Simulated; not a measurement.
**InGaAs2: how the energy converges with the cutoff**

InGaAs2, R3m, a = 4.229 Å, c = 20.702 Å. The structure is a Materials Project entry; whether it is the stable form wasn't checked. The program: r2SCAN, PAW, cutoff varied, Γ-centred 12×12×12 mesh on 4 atoms, Gaussian smearing 0.10 eV; no spin polarisation. Single points at one geometry, the cutoff alone changed; ΔE is the energy at zero smearing over the run at 850 eV (runs within 0.3 meV/atom of it are left out). The runs up to 460 eV lie under the cutoff recommended for these PAW datasets.

| cutoff (eV) | ΔE (meV/atom) |
| --- | --- |
| 150 | 35621.69 |
| 200 | 6753.29 |
| 250 | 937.54 |
| 300 | 85.97 |
| 350 | ? |
| 380 | 4.14 |
| 460 | 1.67 |
| 500 | 0.96 |
| 520 | 0.76 |
| 600 | 0.43 |

Assume ΔE falls exponentially with the cutoff, fit y = ln ΔE against x, the cutoff in eV, to the other rows, and predict the missing value.

y = 10.481, 8.818, 6.843, 4.454, 1.421, 0.513, -0.041, -0.274, -0.844. Means x = 373.3, y = 3.4857; Σ(Δx)² = 197000, ΣΔxΔy = -5223; the slope is their ratio. y = 13.38 − 0.02651 x, a factor of ten per 87 eV. At 350 eV this gives ΔE = 60.43 meV/atom. The run gave 7.47, a ratio of 8.09. Between neighbouring rows the decay runs from a factor of ten per 47 eV to one per 323 eV, so one exponential is only a rough guide. The fast fall gives way to a slow tail.

Cost: 12 of the runs behind this (r2SCAN single point; inputs of 4 atoms) took 34 s to 4.7 min of wall time each (median 1.8 min), on one thread of Arm Neoverse V2 or virtual AMD Turin (Zen 5). Launch command: `dft run input.yaml --threads 1 --pin off --max-ram 2560MiB --backend cpu --events-out ev --progress --plain --runs-dir out`. The hosts were shared, and the program was a development build.
